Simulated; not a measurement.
## Rb3Sb2Br9: ⁸⁷Rb NMR of the central transition

Cell: a Materials Project structure (computed, not necessarily an observed phase), atoms as given.

Space group P-3m1 (No. 164); a = 7.8529, c = 9.7046 Å, γ = 120.00°.

| site | Wyckoff | site symmetry | x | y | z |
| --- | --- | --- | --- | --- | --- |
| Rb1 | 1a | -3m. | 0.0000 | 0.0000 | 0.0000 |
| Rb2 | 2d | 3m. | 0.6667 | 0.3333 | 0.6674 |
| Sb | 2d | 3m. | 0.6667 | 0.3333 | 0.1907 |
| Br6 | 6i | .m. | 0.8313 | 0.1687 | 0.3403 |
| Br11 | 3e | .2/m. | 0.5000 | 0.5000 | 0.0000 |

One atom of each set is listed.

Computed with an electronic-structure code: DFT, PBE, plane waves and PAW, scalar-relativistic, 420 eV cutoff, Γ-centred 4×4×3 k-points, Fermi–Dirac smearing 0.02 eV.

⁸⁷Rb has I = 3/2 and Q = 133.5 mb (Pyykkö 2018); at 11.7 T its Larmor frequency is ν₀ = 163.6 MHz. Only the quadrupole interaction is simulated: positions count from each site's isotropic chemical shift, and J coupling is left out, as are shift anisotropy and dipolar coupling, which fast spinning averages.

Problem. Simulate the second-order pattern (fast magic-angle spinning, Gaussian broadening 0.02 kHz) of site Rb1 (12 Br at 3.93–4.02 Å).

Solution. The calculation gives C_Q = 0.996 MHz and η = 0.00, so ν_Q = 0.498 MHz and the centre of gravity lies at -0.926 ppm (-0.151 kHz).

```csv
offset (kHz),height
-0.3949,0
-0.3857,1
-0.3764,3
-0.3671,5
-0.3578,5
-0.3485,6
-0.3393,6
-0.3300,6
-0.3207,6
-0.3114,6
-0.3022,6
-0.2929,6
-0.2836,7
-0.2743,7
-0.2651,7
-0.2558,10
-0.2465,29
-0.2372,65
-0.2280,78
-0.2187,64
-0.2094,52
-0.2001,46
-0.1908,43
-0.1816,41
-0.1723,40
-0.1630,40
-0.1537,39
-0.1445,40
-0.1352,40
-0.1259,42
-0.1166,43
-0.1074,45
-0.0981,49
-0.0888,54
-0.0795,64
-0.0703,84
-0.0610,100
-0.0517,72
-0.0424,23
-0.0332,3
```

An axis of threefold or higher order runs through Rb1, so V_zz lies along it and η is zero.

Without spin–orbit coupling (the program notes it for Rb) the gradients can shift by some per cent, and by up to a factor of two, as the program warns.

The run behind this (14 atoms in its input) took 31 s on one thread of Arm Neoverse V2. The command was `dft run input.yaml --threads 1 --pin off --max-ram 2560MiB --backend cpu --events-out ev --progress --plain --runs-dir out`. The host was shared, so the time is rough. The program was a development build.
